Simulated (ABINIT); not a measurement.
## MgZnO2: band structure with PBEsol

The system is MgZnO2.

```
CELL_PARAMETERS angstrom
3.30570 0.00000 0.00000
-1.65285 2.86282 0.00000
0.00000 0.00000 5.20910
ATOMIC_POSITIONS crystal
Zn 0.66667 0.33333 0.00318
Mg 0.33333 0.66667 0.49674
O 0.66667 0.33333 0.38934
O 0.33333 0.66667 0.88273
```

The cell comes from a database or a generator and needn't be the stable form of this composition.

```json
{
  "Program": "ABINIT 10.8.3 (patched build)",
  "Task": "band structure",
  "Functional": "PBEsol",
  "Potentials or basis": "JTH PAW PBE v2.0",
  "Cutoff": "626 eV",
  "k mesh": "9 × 9 × 5",
  "Occupations": "fermi-dirac, width 0.05 eV",
  "Spin": "no spin polarisation",
  "Fine-grid cutoff": "1224.51 eV"
}
```

```json
{
 "Pressure": "-5.1 GPa",
 "Largest force": "0.192 eV/Å",
 "Band gap on the k mesh": "1.61 eV, direct",
 "Band gap along the path": "1.61 eV, direct",
 "Valence electrons inside the program's atomic spheres": "Zn 10.84; Mg 8.30; O 4.56, 4.50"
}
```

Forces on the atoms (eV/Å):
```
Zn   0.000  0.000  0.055
Mg   0.000  0.000 -0.020
O    0.000  0.000 -0.192
O    0.000  0.000  0.157
```

Levels at the corners of the path, in eV from the valence-band top:
```csv
point,band 15,band 16,band 17,band 18,band 19,band 20
Γ,-0.19,0.00,0.00,1.61,6.55,8.69
M,-1.87,-1.22,-0.74,6.30,7.05,7.59
K,-1.87,-1.56,-1.53,7.61,7.69,7.88
Γ,-0.19,0.00,0.00,1.61,6.55,8.69
A,-1.12,-0.05,-0.05,3.71,4.83,10.98
L,-1.56,-1.01,-0.75,5.93,6.35,8.46
H,-2.03,-1.10,-0.75,7.67,8.05,8.15
A,-1.12,-0.05,-0.05,3.71,4.83,10.98
```

It took 5.4 min on 1 thread of Arm Neoverse V1, on a shared host, peak memory 0.16 GiB.

Caveat: the PAW data sets were made with another functional, which shifts forces and pressure a little. As with any semilocal functional, this PBEsol gap is likely too small.
